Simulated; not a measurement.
The system is CaRhO3.

```
CELL_PARAMETERS angstrom
3.95421 0.00000 0.00000
0.00000 3.95421 0.00000
0.00000 0.00000 3.95421
ATOMIC_POSITIONS crystal
Rh 0.50000 0.50000 0.50000
Ca 0.00000 0.00000 0.00000
O 0.00000 0.50000 0.50000
O 0.50000 0.00000 0.50000
O 0.50000 0.50000 0.00000
```

The cell comes from a database or a generator and needn't be the stable form of this composition.

```yaml
Program: an electronic-structure code
Task: single point
Functional: PBE
Potentials_or_basis: built-in PAW
Cutoff: "420 eV (not typed: the program's choice for these potentials)"
k_mesh: 7 × 7 × 7
Occupations: fermi-dirac, width 0.05 eV
Spin: no spin polarisation
```

On this cell: pressure -4.0 GPa; largest force zero by symmetry; band gap on the k mesh none (metal or under the smearing width).

The same run follows on a disturbed copy (atoms moved at random, drawn with an rms of 0.05 Å):

```
Rh Ca O
1.0
     3.95421    0.00000    0.00000
     0.00000    3.95421    0.00000
     0.00000    0.00000    3.95421
Rh Ca O
1 1 3
Direct
  0.49757 0.49616 0.49611
  0.00696 0.99757 0.98993
  0.99655 0.50042 0.50104
  0.48986 0.99601 0.50108
  0.48996 0.49712 0.99680
```

Task: What does the disturbed cell give?

Result: The energy (extrapolated to zero smearing) moves by -1.5 meV/atom; pressure -4.0 GPa; largest force 0.242 eV/Å; band gap on the k mesh none (metal or under the smearing width).

Forces on the atoms (eV/Å):
```
Rh   0.199 -0.047 -0.129
Ca   0.091 -0.027 -0.058
O   -0.091  0.021  0.066
O   -0.100  0.066  0.065
O   -0.099 -0.014  0.056
```

The energy falls, though the first cell shows no forces: that form is unstable against this distortion, unless noise or another electronic state is at work.

Caveats: an odd number of electrons without spin polarisation forces a metal; a magnetic or distorted state may lie lower.

Run times: of two timed runs behind this (PBE single point; inputs of 5 atoms), the shorter needed 1.6 s of wall time and the longer 15 s, on 2 threads of Arm Neoverse V1. Launch command: `dft run input.yaml --threads 2 --pin off --max-ram 5120MiB --backend cpu --events-out ev --progress --plain --runs-dir out`. The hosts were shared, and the program was a development build.
